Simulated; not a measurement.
## Two inputs for BaCeO3

Cell: a Materials Project structure (computed, not necessarily an observed phase), taken as it stands.

Space group Pnma (No. 62); a = 6.2476, b = 8.8126, c = 6.2597 Å.

```
site  Wyckoff  site symmetry       x       y       z
  Ba       4c            .m.  0.0233  0.2500  0.5067
  Ce       4a             -1  0.5000  0.0000  0.5000
  O9       4c            .m.  0.4827  0.2500  0.4252
 O13       8d              1  0.2783  0.0404  0.7775
```

One atom of each set is listed.

Reference run. Computed with an electronic-structure code: DFT, PBE, plane waves and PAW, scalar-relativistic, 420 eV cutoff, Γ-centred 4×3×4 k-points, Fermi–Dirac smearing 0.02 eV.

Problem. The input is changed as follows: `kpoints.mp_grid.grid`: [4, 3, 4] → [1, 1, 1]; `crystal.symmetry`: not typed → {detect: false}. What happens to V_zz (10²¹ V/m²) and η?

Solution. 

```
site  V_zz reference  η reference  V_zz changed  η changed
  Ba           -7.11         0.07         10.08       0.98
  Ce            3.14         0.79         -3.46       0.81
  O9            0.86         0.80         -1.38       0.68
 O13            0.97         0.96          1.73       0.60
```

The largest change of V_zz along a kept axis is on O13, from 0.97 to 1.73. The whole tensor moves most on Ba, by 6.77 along its most changed direction. In per cent, |V_zz| changes by +79 on O (all sites that start above 0.5, bar those whose gradient vanishes or changes sign or whose main axis turns by over 40°). On O13 V_xx and V_yy change places (or their axes turn by over 50°), so the two values of η hide a larger change. On Ba, Ce, O9 the largest principal value lies along another axis in the second run, so the two V_zz can't be compared directly. At these positions the changed run has forces up to 0.5 eV/Å, so its atoms aren't at their own equilibrium. SCF iterations: 7 and 8. In the changed run the k-mesh is coarser than the standard one, so its values aren't converged ones.

On the reference run: Without spin–orbit coupling the gradients at and beside Ce can be off by some per cent, at some sites by more.

Run times: of two timed runs behind this (inputs of 20 atoms), the shorter took 17 s of wall time and the longer 79 s, on one thread of Intel Xeon Platinum 8259CL (Skylake/Cascade Lake). Launch command: `dft run input.yaml --threads 1 --pin off --max-ram 2560MiB --backend cpu --events-out ev --progress --plain --runs-dir out`. The hosts were shared, and the program was a development build.
